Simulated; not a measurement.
Wanted: the native input for a run.

| Property | Result |
| --- | --- |
| Task | single point |
| Functional | PBE |
| Potentials or basis | built-in PAW |
| Cutoff | 420 eV (not typed: the program's choice for these potentials) |
| k mesh | 7 × 7 × 4 |
| Occupations | fermi-dirac, width 0.05 eV |
| Spin | no spin polarisation |

Crystal: ThSeO.

```
Th Se O
1.0
     4.03800    0.00000    0.00000
     0.00000    4.03800    0.00000
     0.00000    0.00000    7.03000
Th Se O
2 2 2
Cartesian
  2.0190 0.0000 5.7646
  0.0000 2.0190 1.2654
  2.0190 0.0000 2.6011
  0.0000 2.0190 4.4289
  2.0190 2.0190 0.0000
  0.0000 0.0000 0.0000
```

These files were run (other wordings do the same):

input.yaml

```yaml
crystal:
  lattice:
    - [4.038, 0.0, 0.0]
    - [0.0, 4.038, 0.0]
    - [0.0, 0.0, 7.03]
  atoms:
    - { symbol: Th, position: [0.5, 0.0, 0.82] }
    - { symbol: Th, position: [0.0, 0.5, 0.18] }
    - { symbol: Se, position: [0.5, 0.0, 0.37] }
    - { symbol: Se, position: [0.0, 0.5, 0.63] }
    - { symbol: O, position: [0.5, 0.5, 0.0] }
    - { symbol: O, position: [0.0, 0.0, 0.0] }
hamiltonian:
  xc: pbe
  pseudopotentials: { kind: paw }
kpoints:
  mp_grid: { grid: [7, 7, 4] }
scf:
  occupations: { method: fermi_dirac, width: 0.05 }
output:
  forces: true
  stress: true
  eigenvalues: true
  write_density: true
  write_potential: true
  elf: true
  volumetric_format: npy
```

Potentials or basis: built-in PAW.

Command:

```sh
$ dft run input.yaml --threads 2 --pin off --max-ram 5120MiB --backend cpu --events-out ev --progress --plain --runs-dir out
```

Results of the run:

```yaml
Pressure: 2.6 GPa
Largest_force: 1.368 eV/Å
Band_gap_on_the_k_mesh: 0.75 eV, direct
```

Caveat: odd divisions of the mesh miss points on the zone boundary, where band edges often lie, so the gap on the mesh can be too wide; spin-orbit coupling is left out, which moves the levels of the heavy elements; forces of over 1 eV/Å show positions far from the minimum, so gaps and moduli don't describe the material at rest.

Run time: 7.1 s on 2 threads of Arm Neoverse V1, on a shared host, peak memory 0.46 GiB.
